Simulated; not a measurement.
## Two inputs for CaB₂H₁₂O₁₀

Cell: a COD entry whose atoms were relaxed with PBE, the cell held.

Space group P2/c (No. 13); a = 8.0120, b = 6.6490, c = 8.0060 Å, β = 104.21°.

| site | Wyckoff | site symmetry | x | y | z |
| --- | --- | --- | --- | --- | --- |
| Ca | 2e | 2 | 0.0000 | 0.0296 | 0.2500 |
| B | 4g | 1 | 0.1838 | 0.7253 | 0.0674 |
| H7 | 4g | 1 | 0.6641 | 0.1678 | 0.6966 |
| H11 | 4g | 1 | 0.6470 | 0.7685 | 0.5852 |
| H15 | 4g | 1 | 0.9191 | 0.6602 | 0.9874 |
| H19 | 4g | 1 | 0.6352 | 0.6724 | 0.9256 |
| H23 | 4g | 1 | 0.6232 | 0.9070 | 0.9036 |
| H27 | 4g | 1 | 0.7850 | 0.5204 | 0.7580 |
| O31 | 4g | 1 | 0.2246 | 0.5167 | 0.1260 |
| O35 | 4g | 1 | 0.9956 | 0.7754 | 0.0331 |
| O39 | 4g | 1 | 0.2274 | 0.7481 | 0.8994 |
| O43 | 4g | 1 | 0.2689 | 0.8820 | 0.1908 |
| O47 | 4g | 1 | 0.4206 | 0.2068 | 0.0395 |

One atom of each set is listed.

Reference run. The numbers come from a DFT calculation (PBE, plane waves and PAW, scalar-relativistic, 420 eV cutoff, Γ-centred 3×4×3 k-points, Fermi–Dirac smearing 0.02 eV).

Question: The input is changed as follows: `kpoints.mp_grid.grid`: [3, 4, 3] → [4, 5, 4]. What happens to V_zz (10²¹ V/m²) and η?

Answer: 

| site | V_zz reference | η reference | V_zz changed | η changed |
| --- | --- | --- | --- | --- |
| Ca | -0.51 | 0.42 | -0.51 | 0.42 |
| H7 | 3.39 | 0.09 | 3.39 | 0.09 |
| H11 | 3.12 | 0.08 | 3.12 | 0.08 |
| H15 | 3.10 | 0.08 | 3.10 | 0.08 |
| H19 | 3.19 | 0.12 | 3.19 | 0.12 |
| H23 | 3.25 | 0.11 | 3.25 | 0.11 |
| H27 | 3.64 | 0.06 | 3.64 | 0.06 |
| O31 | 11.49 | 0.80 | 11.49 | 0.80 |
| O35 | 10.32 | 0.77 | 10.32 | 0.77 |
| O39 | 10.35 | 0.83 | 10.35 | 0.83 |
| O43 | 11.24 | 0.74 | 11.24 | 0.74 |
| O47 | -12.52 | 0.84 | -12.52 | 0.84 |

All printed values agree. The table leaves out 1 of the 13 sites, with |V_zz| up to 0.19; their tensors move by 0.01 at most along any direction.

On the reference run: The lattice is static: at room temperature water may turn and average the couplings of its hydrogen. The entry's hydrogen positions were far off; the other atoms hardly move on relaxation.

Timing: of two timed runs behind this (inputs of 50 atoms), the shorter took 4.1 min of wall time and the longer 7.7 min, on one thread of Arm Neoverse V1. Launch command: `dft run input.yaml --threads 1 --pin off --max-ram 3072MiB --backend cpu --events-out ev --progress --plain --runs-dir out`. The hosts were shared with other jobs. The program was a development build.
